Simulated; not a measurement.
# La2Sb: what a change of hamiltonian.hubbard, scf.initial_density.chi_scale does

Level of theory: PBE, no spin polarisation, scalar-relativistic; plane waves to 420 eV (PAW set soft_2), k-mesh 10×10×10. These are the settings of the reference run.

Cell:

```
La Sb
1.0
    -2.32819    2.32819    9.11837
     2.32819   -2.32819    9.11837
     2.32819    2.32819   -9.11837
La Sb
4 2
Direct
  0.50000 0.00000 0.50000
  0.00000 0.50000 0.50000
  0.32099 0.32099 0.00000
  0.67901 0.67901 0.00000
  0.13778 0.13778 0.00000
  0.86222 0.86222 0.00000
```

The reference run of this cell is solved again as a single point with these keys changed:

| key | reference run | changed run |
| --- | --- | --- |
| hamiltonian.hubbard | not typed | {sites: [{species: La, l: f, u_eff: 1.0}], double_counting: fll} |
| scf.initial_density.chi_scale | not typed | 0.3 |

Problem. How far do the results move?

Solution. 

| quantity | reference run | changed run |
| --- | --- | --- |
| pressure (GPa) | 0.0 | 0.3 |
| largest force (eV/Å) | 0.00 | 0.03 |
| gap on the mesh (eV) | 0.00 | 0.00 |

The Hamiltonian isn't the same, so energies aren't compared. It took 12 iterations.

Caveats: a single point, atoms not relaxed again; a change of U can also leave the f or d shell in another state.

Time and hardware: of two timed runs behind this (inputs of 6 atoms), the shorter needed 22 s of wall time and the longer 35 s, on 8 threads of AMD EPYC 7R43 (Zen 3). Of these: PBE cell relaxation, 35 s. Launch command: `dft run input.yaml --threads 8 --pin off --max-ram 14336MiB --backend cpu --events-out ev --progress --plain --runs-dir out`. The hosts were shared with other jobs. The program was a development build.
